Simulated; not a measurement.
The system is ThS.

```
Th S
1.0
     0.00000    2.84100    2.84100
     2.84100    0.00000    2.84100
     2.84100    2.84100    0.00000
Th S
1 1
Cartesian
  0.0000 0.0000 0.0000
  2.8410 2.8410 2.8410
```

Base run:

| Quantity | Value |
| --- | --- |
| Program | unnamed code |
| Functional | RPBE |
| Potentials or basis | built-in PAW |
| Cutoff | 420 eV (not typed: the program's choice for these potentials) |
| k mesh | 8 × 8 × 8 |
| Occupations | fermi-dirac, width 0.1 eV |
| Spin | spin-orbit coupling, no magnetisation |

Its results: band gap on the k mesh none (metal or under the smearing width); pressure 4.1 GPa.

Question: The run is repeated on the same cell with these changes: functional from RPBE to PBEsol; occupations from fermi-dirac, width 0.1 eV to methfessel-paxton, width 0.1 eV. What comes out?

Answer: Band gap on the k mesh none (metal or under the smearing width); pressure -2.0 GPa.

Caveats: the PAW data sets come from PBE, with cores solved anew for the run's functional, which leaves a small shift of forces and pressure.

Of two timed runs behind this (inputs of 2 atoms), the shorter took 4.2 s of wall time and the longer 8.2 s, on 2 threads of Arm Neoverse V1. For example: PBEsol single point with spin-orbit coupling, 4.2 s. The hosts were shared, and the program was a development build.
